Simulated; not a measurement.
The system is MgSi.

```
CELL_PARAMETERS angstrom
4.44475 0.00000 0.00000
0.00000 3.61767 0.00000
-1.83150 0.00000 4.79113
ATOMIC_POSITIONS crystal
Si 0.87654 0.75000 0.84686
Si 0.12346 0.25000 0.15314
Mg 0.34058 0.25000 0.71652
Mg 0.65942 0.75000 0.28348
```

The cell comes from a database or a generator and needn't be the stable form of this composition.

Base run:

```yaml
Program: an electronic-structure code
Functional: LDA
Potentials_or_basis: all-electron LAPW, scalar-relativistic
Cutoff: 187 eV (chosen from the basis error)
Basis_error_allowed: 0.002 eV/atom
k_mesh: 7 × 7 × 6
Occupations: fermi-dirac, width 0.05 eV
Spin: no spin polarisation
```

Its results: pressure -2.8 GPa; largest force 0.103 eV/Å.

Task: The run is repeated on the same cell with these changes: functional from LDA to PBEsol. What comes out?

Result: Pressure -1.2 GPa; largest force 0.088 eV/Å.

PBEsol binds less tightly than LDA, so the same cell stands under more pressure.

Wall time of the runs with 4 atoms in the input: PBEsol band structure, 31 s; LDA band structure, 33 s. They ran on 2 threads of Intel Xeon at 2.5 GHz (Skylake/Cascade Lake). Each time covers all that its run computed. The hosts were shared, so the times are rough. The program was a development build.
